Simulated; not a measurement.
Crystal: CsBr.

```xyz
2
Lattice="4.3256 0.0000 0.0000 0.0000 4.3256 0.0000 0.0000 0.0000 4.3256" Properties=species:S:1:pos:R:3 pbc="T T T"
Cs    0.0000    0.0000    0.0000
Br    2.1628    2.1628    2.1628
```

The cell comes from a database or a generator and needn't be the stable form of this composition.

Base run:

| Quantity | Value |
| --- | --- |
| Program | unnamed code |
| Functional | PBE |
| Potentials or basis | all-electron LAPW, relativistic spinors |
| Cutoff | 102 eV (chosen from the basis error) |
| Basis error allowed | 0.001 eV/atom |
| k mesh | 5 × 5 × 5 |
| Occupations | fermi-dirac, width 0.05 eV |
| Spin | spin-orbit coupling, no magnetisation |

Its results: band gap on the k mesh 4.25 eV, direct; pressure 0.6 GPa.

**Question.** The run is repeated on the same cell with these changes: potentials or basis from all-electron LAPW, relativistic spinors to all-electron LAPW, scalar-relativistic; spin from spin-orbit coupling, no magnetisation to no spin polarisation. What comes out?

**Answer.** Band gap on the k mesh 4.43 eV, direct; pressure 0.6 GPa.

Spin-orbit coupling splits the band edges, which narrows the gap.

Caveats: spin-orbit coupling is left out, which moves the levels of the heavy elements (some runs).

Wall-clock times with 2 atoms in the input: PBE band structure, 4.8 s; PBE band structure with spin-orbit coupling, 38 s. They ran on one thread of Arm Neoverse V1. This isn't a like-for-like benchmark. The hosts were shared, so the times are rough. The program was a development build.
